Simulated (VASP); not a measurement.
Runs of VASP 6.6.1 on Bi2Te3. The cell holds a slab with vacuum, 5 atoms: a = 4.353 Å, b = 4.353 Å, c = 25.553 Å, α = 90.00°, β = 90.00°, γ = 120.00°. 

```tsv
task	level	spin	cell	cutoff (eV)	dipole correction	gap on the mesh (eV)	largest force (eV/Å)
band structure	PBE+D3(BJ)	SOC, no magnetisation	P-3m1, 83.85 Å³/atom	520	yes	-	0.10
band structure	r2SCAN	off	P-3m1, 83.85 Å³/atom	520	yes	1.37	(a)
relaxation of cell and atoms	PBE+D3(BJ)	off	relaxed	600	-	1.06	-
band structure	PBE+D3(BJ)	off	P-3m1, 83.85 Å³/atom	520	yes	1.06	-
```

Alike in all rows: potentials or basis VASP PAW PBE potentials, release 64 (Te, Bi_d); k mesh 9 × 9 × 1; smearing gaussian 0.03 eV.

**Question.** Estimate the missing entries.

**Answer.** (a) 0.17.

Caveats: spin-orbit coupling is left out, which as a rule narrows the gap of such compounds by several tenths of an eV (some runs); the PAW data sets were made with another functional, which shifts forces and pressure a little (some runs).

A k mesh can miss the band edges, and rows without SOC leave out spin-orbit coupling on Bi, Te.

Timing: 4 timed runs behind this (inputs of 5 atoms) took 3 to 21 min of wall time each, on 2 MPI ranks of AMD EPYC 9R14 (Zen 4). Among them: PBE+D3(BJ) cell relaxation, 3 min; PBE+D3(BJ) band structure with spin-orbit coupling, 21 min. This isn't a like-for-like benchmark. The hosts were shared with other jobs, which can slow a run.
